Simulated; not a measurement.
# Hf2Si: convergence and cost

An exercise on one series of results from a longer session: the logs are not shown, and one member is left open.

Method: DFT PBEsol, scalar-relativistic, plane waves, PAW for the base; runs at other levels say so in their headings and inputs.

1 further run of the same task is left out (set aside as unsound or not needed). Runs told in other sessions of the task aren't counted.

## Starting point

The structure is tetragonal, space group I4/mcm (No. 140). The conventional cell has a = 6.551 Å, b = 6.551 Å, c = 5.166 Å, α = 90.00°, β = 90.00°, γ = 90.00°. Around Hf (site symmetry m2m) lie 4 Si at 2.79 Å and 3 Hf at 2.90 to 3.11 Å. Si (site symmetry 422) is surrounded by 2 Si at 2.58 Å and 8 Hf at 2.79 Å.

Coordinates:

```xyz
6
Lattice="-3.2754 3.2754 2.5828 3.2754 -3.2754 2.5828 3.2754 3.2754 -2.5828" Properties=species:S:1:pos:R:3 pbc="T T T"
Hf    1.0251    2.2503    2.5828
Hf    2.2503   -1.0251    2.5828
Hf    2.2503    1.0251    0.0000
Hf    1.0251    4.3004    0.0000
Si    0.0000    0.0000    3.8742
Si    0.0000    0.0000    1.2914
```

Source of the structure: the Materials Project (structure only). It is taken as it stands there.

## The base input

File input.yaml:

```yaml
crystal:
  lattice:
    - [-3.275352224, 3.275352224, 2.582823393]
    - [3.275352224, -3.275352224, 2.582823393]
    - [3.275352224, 3.275352224, -2.582823393]
  atoms:
    - { symbol: Hf, position: [0.84351362, 0.65648638, 0.5] }
    - { symbol: Hf, position: [0.34351362, 0.84351362, 0.18702724] }
    - { symbol: Hf, position: [0.15648638, 0.34351362, 0.5] }
    - { symbol: Hf, position: [0.65648638, 0.15648638, 0.81297276] }
    - { symbol: Si, position: [0.75, 0.75, 0.0] }
    - { symbol: Si, position: [0.25, 0.25, 0.0] }
basis:
  ecutwfc: 420
kpoints:
  mp_grid: { grid: [10, 10, 10] }
hamiltonian:
  xc: pbesol
scf:
  occupations: { method: gaussian, width: 0.1 }
output:
  forces: true
  stress: true
  eigenvalues: true
  populations: true
```

Its results, from an earlier run: -10606.6422 eV/atom at zero smearing, pressure -2.40 GPa, largest force 0.044 eV/Å, no gap on the mesh, in 7 SCF cycles and 44 s.

Set-up of the first run:

File input.yaml:

```yaml
crystal:
  lattice:
    - [-3.275352224, 3.275352224, 2.582823393]
    - [3.275352224, -3.275352224, 2.582823393]
    - [3.275352224, 3.275352224, -2.582823393]
  atoms:
    - { symbol: Hf, position: [0.84351362, 0.65648638, 0.5] }
    - { symbol: Hf, position: [0.34351362, 0.84351362, 0.18702724] }
    - { symbol: Hf, position: [0.15648638, 0.34351362, 0.5] }
    - { symbol: Hf, position: [0.65648638, 0.15648638, 0.81297276] }
    - { symbol: Si, position: [0.75, 0.75, 0.0] }
    - { symbol: Si, position: [0.25, 0.25, 0.0] }
basis:
  ecutwfc: 420
kpoints:
  mp_grid: { grid: [10, 10, 10] }
hamiltonian:
  xc: lda
scf:
  occupations: { method: gaussian, width: 0.1 }
output:
  forces: true
  stress: true
  eigenvalues: true
relax:
  adjacent_minimum: "off"
  f_tol: 0.01
  max_steps: 60
  cell: { stress_tol: 0.05 }
```

Run with:

```bash
$ dft run input.yaml --threads 1 --pin off --max-ram 2560MiB --backend cpu --events-out ev --progress --plain --runs-dir out
```

Steps of the session up to this table: Relaxation, functional: LDA; Relaxation, functional: PBEsol; Relaxation, functional: PBE; Relaxing with functional r2SCAN.

One of the session's tables, all rows but one given; the rest of the session is left out.

```
functional  a (Å)  c (Å)  volume (Å³/atom)
       LDA  6.449  5.104             17.69
    PBEsol      ?      ?                 ?
       PBE  6.584  5.193             18.76
    r2SCAN  6.560  5.168             18.53
```

**Question.** Estimate the row for PBEsol.

As computed: a (Å): 6.511; c (Å): 5.143; volume (Å³/atom): 18.17. In the column «a (Å)» it lies between LDA (6.449) and r2SCAN (6.560).

Wall time of the runs with 6 atoms in the input, where recorded: PBEsol single point, 67 s; LDA cell relaxation, 3.5 min; PBE cell relaxation, 4.5 min; PBEsol cell relaxation, 5.3 min; r2SCAN cell relaxation, 6.3 min. They ran on one thread of Intel Xeon at 2.7 GHz. Each time covers all that its run computed. The hosts were shared, so the times are rough. The program was a development build.
